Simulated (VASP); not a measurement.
# ScAs (Fm-3m) in VASP: single point with r2SCAN

Aim: the single point of ScAs with r2SCAN.

All numbers are computed with VASP 6.6.1; they aren't measurements. Logs are shortened: lines on timing, memory, paths and dates and some standing lists are left out, and cuts for length are marked.

## Step 1: Starting point

The structure is cubic, space group Fm-3m (No. 225). Conventional cell: a = 5.475 Å, b = 5.475 Å, c = 5.475 Å, α = 90.00°, β = 90.00°, γ = 90.00°. Around Sc (site symmetry m-3m) lie 6 As at 2.74 Å. As (site symmetry m-3m) is surrounded by 6 Sc at 2.74 Å.

The cell comes from a database or a generator and needn't be the stable form of this composition.

## Step 2: Single point, r2SCAN

Input file POSCAR:

```
ScAs
1.0
    0.0000000000      2.7374511808      2.7374511808
    2.7374511808      0.0000000000      2.7374511808
    2.7374511808      2.7374511808      0.0000000000
Sc As
1 1
Direct
    0.0000000000      0.0000000000      0.0000000000
    0.5000000000      0.5000000000      0.5000000000
```

Input file INCAR.step1:

```
SYSTEM = ScAs
PREC = Accurate
ENCUT = 520
ISMEAR = 0
SIGMA = 0.1
LREAL = .False.
LASPH = .True.
NELM = 100
NBANDS = 15
GGA = PE
ALGO = Normal
EDIFF = 1E-4
LWAVE = .True.
LCHARG = .False.
```

Input file INCAR.step2:

```
SYSTEM = ScAs
PREC = Accurate
ENCUT = 520
EDIFF = 1E-6
ISMEAR = 0
SIGMA = 0.1
LREAL = .False.
LASPH = .True.
NELM = 100
ALGO = Normal
ISIF = 2
LWAVE = .False.
LCHARG = .False.
METAGGA = R2SCAN
LMIXTAU = .True.
NBANDS = 15
ISTART = 1
```

Input file KPOINTS:

```
Automatic mesh
0
Gamma
  18 18 18
  0 0 0
```

Potentials or basis: VASP PAW PBE potentials, release 64 (Sc_sv, As).

Command:

```
$ cat potpaw_PBE.64/Sc_sv/POTCAR potpaw_PBE.64/As/POTCAR > POTCAR
$ cp INCAR.step1 INCAR
$ mpirun -np 1 vasp_std > vasp.out
$ cp INCAR.step2 INCAR
$ mpirun -np 1 vasp_std > vasp.out
```

OUTCAR:

```text
SYSTEM = ScAs
   PREC = Accurate
   ENCUT = 520
   EDIFF = 1E-6
   ISMEAR = 0
   LREAL = .False.
   LASPH = .True.
   NELM = 100
   ISIF = 2
   METAGGA = R2SCAN
   ISTART = 1

 ion  position               nearest neighbor table
   1  0.000  0.000  0.000-   2 2.74   2 2.74   2 2.74   2 2.74   2 2.74   2 2.74
   2  0.500  0.500  0.500-   1 2.74   1 2.74   1 2.74   1 2.74   1 2.74   1 2.74

  LATTYP: Found a face centered cubic cell.
 ALAT       =     5.4749023616

  Lattice vectors:

 A1 = (   0.0000000000,   2.7374511808,   2.7374511808)
 A2 = (   2.7374511808,   0.0000000000,   2.7374511808)
 A3 = (   2.7374511808,   2.7374511808,   0.0000000000)

Analysis of symmetry for initial positions (statically):
=====================================================================
 Subroutine PRICEL returns:
 Original cell was already a primitive cell.

 Routine SETGRP: Setting up the symmetry group for a
 face centered cubic supercell.

 Subroutine GETGRP returns: Found 48 space group operations
 (whereof 48 operations were pure point group operations)
 out of a pool of 48 trial point group operations.

The static configuration has the point symmetry O_h .

Analysis of symmetry for dynamics (positions and initial velocities):
=====================================================================
 Subroutine PRICEL returns:
 Original cell was already a primitive cell.

 Routine SETGRP: Setting up the symmetry group for a
 face centered cubic supercell.

 Subroutine GETGRP returns: Found 48 space group operations
 (whereof 48 operations were pure point group operations)
 out of a pool of 48 trial point group operations.

The dynamic configuration has the point symmetry O_h .

 Subroutine INISYM returns: Found 48 space group operations
 (whereof 48 operations are pure point group operations),
 and found     1 'primitive' translations

----------------------------------------------------------------------------------------

                                     Primitive cell

  volume of cell :      41.0269

  direct lattice vectors                    reciprocal lattice vectors
     0.000000000  2.737451181  2.737451181    -0.182651659  0.182651659  0.182651659
     2.737451181  0.000000000  2.737451181     0.182651659 -0.182651659  0.182651659
     2.737451181  2.737451181  0.000000000     0.182651659  0.182651659 -0.182651659

  length of vectors
     3.871340586  3.871340586  3.871340586     0.316361954  0.316361954  0.316361954

  position of ions in fractional coordinates (direct lattice)
     0.000000000  0.000000000  0.000000000
     0.500000000  0.500000000  0.500000000

  ion indices of the primitive-cell ions
   primitive index   ion index
                 1           1
                 2           2

----------------------------------------------------------------------------------------

 KPOINTS: Automatic mesh

Automatic generation of k-mesh.
 Grid dimensions read from file:
 generate k-points for:   18   18   18

 Generating k-lattice:

  Cartesian coordinates                     Fractional coordinates (reciprocal lattice)
    -0.010147314  0.010147314  0.010147314     0.055555556  0.000000000  0.000000000
     0.010147314 -0.010147314  0.010147314     0.000000000  0.055555556  0.000000000
     0.010147314  0.010147314 -0.010147314     0.000000000  0.000000000  0.055555556

  Length of vectors
     0.017575664  0.017575664  0.017575664

  Shift w.r.t. Gamma in fractional coordinates (k-lattice)
     0.000000000  0.000000000  0.000000000

 Subroutine IBZKPT returns following result:
 ===========================================

 Found    195 irreducible k-points:

 Following reciprocal coordinates:
            Coordinates               Weight
  0.000000  0.000000  0.000000      1.000000
  0.055556  0.000000  0.000000      8.000000
  0.111111  0.000000  0.000000      8.000000
  0.166667  0.000000  0.000000      8.000000
  0.222222  0.000000  0.000000      8.000000
  0.277778  0.000000  0.000000      8.000000
[... 16 lines left out ...]
 -0.277778  0.055556  0.000000     24.000000
 -0.222222  0.055556  0.000000     24.000000
 [... further k-points ...]
   k-points           NKPTS =    195   k-points in BZ     NKDIM =    195   number of bands    NBANDS=     15
   number of dos      NEDOS =    301   number of ions     NIONS =      2
   total plane-waves  NPLWV =  27000
   dimension x,y,z NGX =    30 NGY =   30 NGZ =   30
   dimension x,y,z NGXF=    60 NGYF=   60 NGZF=   60
   ions per type =               1   1
   NGX,Y,Z   is equivalent  to a cutoff of  12.88, 12.88, 12.88 a.u.
   NGXF,Y,Z  is equivalent  to a cutoff of  25.77, 25.77, 25.77 a.u.
 SYSTEM =  ScAs
   PREC   = accura    normal or accurate (medium, high low for compatibility)
   ISTART =      1    job   : 0-new  1-cont  2-samecut
   ICHARG =      0    charge: 1-file 2-atom 10-const
   ISPIN  =      1    spin polarized calculation?
   LNONCOLLINEAR =      F non collinear calculations
   LSORBIT =      F    spin-orbit coupling
   LASPH  =      T    aspherical Exc in radial PAW
   ENCUT  =  520.0 eV  38.22 Ry    6.18 a.u.   7.20  7.20  7.20*2*pi/ulx,y,z
   NELM   =    100;   NELMIN=  2; NELMDL=  0     # of ELM steps
   EDIFF  = 0.1E-05   stopping-criterion for ELM
   LREAL  =      F    real-space projection
   EDIFFG = 0.1E-04   stopping-criterion for IOM
   NSW    =      0    number of steps for IOM
   IBRION =     -1    ionic relax: 0-MD 1-quasi-New 2-CG
   NFREE  =      0    steps in history (QN), initial steepest desc. (CG)
   ISIF   =      2    stress and relaxation
   ISYM   =      2    0-nonsym 1-usesym 2-fastsym
   POTIM  = 0.5000    time-step for ionic-motion
   TEBEG  =    0.0;   TEEND  =   0.0 temperature during run
   PSTRESS=    0.0 pullay stress
   NELECT =      16.0000    total number of electrons
   NUPDOWN=      -1.0000    fix difference up-down
   EMIN   =  10.00;   EMAX   =-10.00  energy-range for DOS
   EFERMI =   0.00;   METHOD = LEGACY
   ISMEAR =     0;   SIGMA  =   0.10  broadening in eV -4-tet -1-fermi 0-gaus
   EFERMI_NEDOS =   21; number of points for ismear=-14 and -15
   IALGO  =     38    algorithm
   IMIX   =      4    mixing-type and parameters
     AMIX     =   0.40;   BMIX     =  1.00
     AMIX_MAG =   1.60;   BMIX_MAG =  1.00
  volume/ion in A,a.u.               =      20.51       138.43
  Fermi-wavevector in a.u.,A,eV,Ry     =   1.196075  2.260254 19.464435  1.430596
  Thomas-Fermi vector in A             =   2.332025
   LORBIT       =      0    0 simple, 1 ext, 2 COOP (PROOUT), +10 PAW based schemes
   METAGGA = R2SCAN    functional components
   LHFCALC =     F    Hartree Fock is set to
   AEXX    =    0.0000 exact exchange contribution
   IVDW    =     0    specifies the selected vdW correction
   LEPSILON=     F    determine dielectric tensor
   LRPA    =     F    only Hartree local field effects (RPA)
 non-spin polarized calculation
 Gauss-broadening in eV      SIGMA  =   0.10
  energy-cutoff  :      520.00
  volume of cell :       41.03
 maximum number of plane-waves:      1125
 NGX is ok and might be reduce to    30
   NGX = 15   NGY = 15   NGZ = 15

 number of electron      15.9999997 magnetization

 Free energy of the ion-electron system (eV)
  ---------------------------------------------------
  ext. energy  EPLUGINS =         0.00000000
  ---------------------------------------------------
  free energy    TOTEN  =       -29.27633133 eV

  energy without entropy =      -29.27503527  energy(sigma->0) =      -29.27568330

 E-fermi :   4.9220     XC(G=0): -10.8995

 val. band max:        4.8977121670   @ k =   0.0556   0.0556   0.0000
 cond. band min:       4.9407173601   @ k =   0.1111   0.0556   0.0000
 fundamental gap:      0.0430051932
 Fermi energy:         4.9220457594

 k-point     1 :       0.0000    0.0000    0.0000
  band No.  band energies     occupation
      1     -46.8990      2.00000
      2     -24.5262      2.00000
      3     -24.5262      2.00000
      4     -24.5261      2.00000
      5      -7.3185      2.00000
      6       5.6801      0.00000
      7       5.6801      0.00000
      8       5.6801      0.00000
      9       6.0647      0.00000
     10       6.0647      0.00000
     11       6.0647      0.00000
     12       6.3577      0.00000
     13       6.3577      0.00000
     14      10.5620      0.00000
     15      14.6559      0.00000

 k-point     2 :       0.0556    0.0000    0.0000
  band No.  band energies     occupation
      1     -46.8988      2.00000
      2     -24.5291      2.00000
      3     -24.5264      2.00000
      4     -24.5264      2.00000
      5      -7.2799      2.00000
      6       5.1617      0.00070
      7       5.2862      0.00000
      8       5.2862      0.00000
      9       6.1375      0.00000
     10       6.1375      0.00000
     11       6.3620      0.00000
     12       6.7552      0.00000
     13       6.7552      0.00000
     14      10.7864      0.00000
     15      14.5874      0.00000

 k-point     3 :       0.1111    0.0000    0.0000
  band No.  band energies     occupation
      1     -46.8982      2.00000
      2     -24.5375      2.00000
      3     -24.5270      2.00000
      4     -24.5270      2.00000
      5      -7.1658      2.00000
      6       4.3399      2.00000
      7       4.7421      1.98907
      8       4.7421      1.98907
      9       6.2452      0.00000
     10       6.2452      0.00000
     11       6.6184      0.00000
     12       7.4166      0.00000
     13       7.4166      0.00000
     14      11.3339      0.00000
     15      14.3830      0.00000
[... 343 lines left out ...]
 k-point    23 :      -0.2778    0.0556    0.0000
  band No.  band energies     occupation
      1     -46.8942      2.00000
      2     -24.5874      2.00000
      3     -24.5342      2.00000
      4     -24.5293      2.00000
      5      -6.3311      2.00000
      6       1.4332      2.00000
      7       3.2508      2.00000
      8       3.3262      2.00000
      9       6.8681      0.00000
     10       6.9660      0.00000
     11       7.3623      0.00000
     12       9.1865      0.00000
     13      10.0993      0.00000
     14      11.3466      0.00000
     15      14.2992      0.00000

 k-point    24 :      -0.2222    0.0556    0.0000
  band No.  band energies     occupation
      1     -46.8954      2.00000
      2     -24.5715      2.00000
      3     -24.5330      2.00000
      4     -24.5280      2.00000
      5      -6.6215      2.00000
      6       2.2163      2.00000
      7       3.5674      2.00000
      8       3.6822      2.00000
      9       6.6159      0.00000
     10       6.7526      0.00000
     11       7.1503      0.00000
     12       8.5953      0.00000
     13       9.4444      0.00000
     14      11.9003      0.00000
     15      14.4936      0.00000

 [... further k-points ...]

------------------------ aborting loop because EDIFF is reached ----------------------------------------

  FORCE on cell =-STRESS in cart. coord.  units (eV):
  Direction    XX          YY          ZZ          XY          YZ          ZX
  --------------------------------------------------------------------------------------
  -------------------------------------------------------------------------------------
  Total        0.0984203      0.0984203      0.0984203     -0.0000000     -0.0000000      0.0000000
  in kB        3.8434951      3.8434951      3.8434951     -0.0000000     -0.0000000      0.0000000
  external PRESSURE =       3.8434951 kB  Pullay stress =       0.0000000 kB

 VOLUME and BASIS-vectors are now :
 -----------------------------------------------------------------------------
  energy-cutoff  :      520.00
  volume of cell :       41.03
      direct lattice vectors                 reciprocal lattice vectors
     0.000000000  2.737451181  2.737451181    -0.182651659  0.182651659  0.182651659
     2.737451181  0.000000000  2.737451181     0.182651659 -0.182651659  0.182651659
     2.737451181  2.737451181  0.000000000     0.182651659  0.182651659 -0.182651659

 POSITION                                       TOTAL-FORCE (eV/Angst)
 -----------------------------------------------------------------------------------
      0.00000      0.00000      0.00000        -0.000000      0.000000     -0.000000
      2.73745      2.73745      2.73745         0.000000     -0.000000      0.000000
 -----------------------------------------------------------------------------------
    total drift:                               -0.000000      0.000000      0.000000

  FREE ENERGIE OF THE ION-ELECTRON SYSTEM (eV)
  ---------------------------------------------------
  free  energy   TOTEN  =       -29.2763313287 eV

  energy  without entropy=      -29.2750352665  energy(sigma->0) =      -29.27568330
```

Wall time 7.2 min (1 thread of Intel Xeon Platinum 8559C (Emerald Rapids), shared host); peak memory 0.26 GiB.

What came out:

```
Free energy            : -29.2763 eV
Pressure               : 0.4 GPa
Band gap on the k mesh : none (metal or under the smearing width)
```

Levels at points of the mesh, in eV from the Fermi level:
| k point | band 5 | band 6 | band 7 | band 8 | band 9 | band 10 | band 11 | band 12 |
| --- | --- | --- | --- | --- | --- | --- | --- | --- |
| (0.00, 0.00, 0.00) | -12.24 | 0.76 | 0.76 | 0.76 | 1.14 | 1.14 | 1.14 | 1.44 |
| (0.50, 0.00, 0.00) | -10.51 | -5.11 | -2.17 | -2.17 | 2.69 | 2.69 | 3.15 | 4.52 |
| (0.50, 0.50, 0.00) | -10.63 | -3.98 | -1.18 | -1.18 | -0.41 | 2.11 | 3.12 | 3.12 |

Caveat: the PAW data sets were made with another functional, which shifts forces and pressure a little.
